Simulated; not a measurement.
# CoTeMoO6, several self-consistent solutions

```xyz
18
Lattice="5.0621 0.0000 0.0000 0.0000 5.2427 0.0000 0.0000 0.0000 8.8464" Properties=species:S:1:pos:R:3 pbc="T T T"
Co    2.5311    2.6214    4.2016
Co    0.0000    0.0000    4.6448
Te    0.0000    2.6214    6.5991
Te    2.5311    0.0000    2.2473
Mo    0.0000    2.6214    1.7083
Mo    2.5311    0.0000    7.1381
O     3.3111    4.1480    8.1758
O     1.7510    1.0947    8.1758
O     4.2820    1.5267    0.6706
O     0.7801    3.7160    0.6706
O     3.7454    3.5876    2.5964
O     1.3167    1.6551    2.5964
O     3.8477    0.9662    6.2500
O     1.2144    4.2765    6.2500
O     3.9459    3.5446    5.3830
O     1.1162    1.6981    5.3830
O     3.6472    0.9232    3.4634
O     1.4149    4.3195    3.4634
```

Method: r2SCAN, PAW datasets, plane waves to 500 eV, 4×4×3 Γ-centred mesh, fermi-dirac occupations of width 0.050 eV. The atoms are fixed and numbered as listed; spin is collinear, without spin-orbit coupling.

Different starts of the self-consistent cycle ended in different solutions. Their moments in μB:

```tsv
state	Co1	Co2	other atoms together	size of the net moment a cell
A	0.00	0.00	0.00	0.00
B	2.58	2.58	0.43	6.00
C	2.56	-2.56	0.00	0.00
```

Site moments are taken in small spheres that don't touch (radius about 0.4 of the atom's shortest bond), so those of the magnetic atoms read low, and they needn't add up to the net moment. State A was run without spin polarisation.

Question: Rank the states by energy at zero smearing.

Answer: State C (antiparallel, compensated) is lowest; B (parallel moments) lies 2.0 meV above it, A (without moments) lies 232 meV above it, all counted an atom of the cell.

Question: Which states have a gap on the mesh, and what pressure does each exert on this cell?

Answer: A: no gap, -0.7 GPa; B: gap 1.72 eV, 1.7 GPa; C: gap 1.88 eV, 1.7 GPa (positive in compression). Moments take up room: without them the pressure is lower, so that state wants a smaller cell.

Question: What do states B and C say about the exchange?

Answer: Between B and C the moments keep their size (2.58 against 2.56 μB in the mean), so the difference mostly measures the exchange between the flipped sites: the antiparallel order gains 18 meV for each Co atom. The nearest flipped pair stands 3.67 Å apart. Flipped pairs are linked through O; the widest Co–O–Co angle among the nearer links is 121°, at 3.67 Å between the metal atoms.

Question: What does magnetism gain here?

Answer: 232 meV an atom of the cell, or 2088 meV for each Co atom, against state A, which has none. A run without spin would miss this and give wrong energies and forces. That state isn't the paramagnet, which keeps its moments, so this is no ordering energy.

The cell is that of a Crystallography Open Database entry, unchanged.

Caveats: only orders that fit this cell and collinear spins were tried, so the true order may need a larger cell or canted moments; atoms and cell are not relaxed, and each state would relax in its own way; semilocal functionals without U often misplace the states of 3d oxides, halides and chalcogenides; the k mesh is coarse, so differences of a few meV are uncertain where a state is a metal; one start a pattern, so a lower state of the same pattern may exist; the atoms stand off equilibrium, with forces up to 0.7 eV/Å.
